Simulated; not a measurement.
A plane-wave DFT run (scalar-relativistic PAW potentials unless the input names others): input and command.

```yaml
crystal:
  lattice:
    - [-2.015231568, 2.015231568, 5.4719921795]
    - [2.015231568, -2.015231568, 5.4719921795]
    - [2.015231568, 2.015231568, -5.4719921795]
  atoms:
    - { symbol: Xx, position: [0.0, 0.0, 0.0] }
    - { symbol: Co, position: [0.75, 0.25, 0.5] }
    - { symbol: Co, position: [0.25, 0.75, 0.5] }
    - { symbol: Ge, position: [0.6407087527, 0.6407087527, 0.0] }
    - { symbol: Ge, position: [0.3592912473, 0.3592912473, 0.0] }
basis:
  ecutwfc: 420
kpoints:
  mp_grid: { grid: [14, 14, 14] }
hamiltonian:
  xc: pbe
scf:
  occupations: { method: gaussian, width: 0.1 }
  max_iter: 50
output:
  forces: true
  eigenvalues: true
  stress: true
```

```bash
dft run input.yaml --threads 1 --pin off --max-ram 2560MiB --backend cpu --events-out ev --progress --plain --runs-dir out
```

What will the program do with this input?

The program refuses it, because of an unknown element (crystal.atoms[0].symbol: "Sr" → "Xx"). With the sound run's settings it is accepted.

Abridged log:
```
Error: YAML parse error: error: line 7 column 17: `Xx` is not an element symbol (H … Og, case-exact)
 --> <input>:7:17
  |
5 |     - [2.015231568, 2.015231568, -5.4719921795]
6 |   atoms:
7 |     - { symbol: Xx, position: [0.0, 0.0, 0.0] }
  |                 ^ `Xx` is not an element symbol (H … Og, case-exact)
8 |     - { symbol: Co, position: [0.75, 0.25, 0.5] }
9 |     - { symbol: Co, position: [0.25, 0.75, 0.5] }
  |
```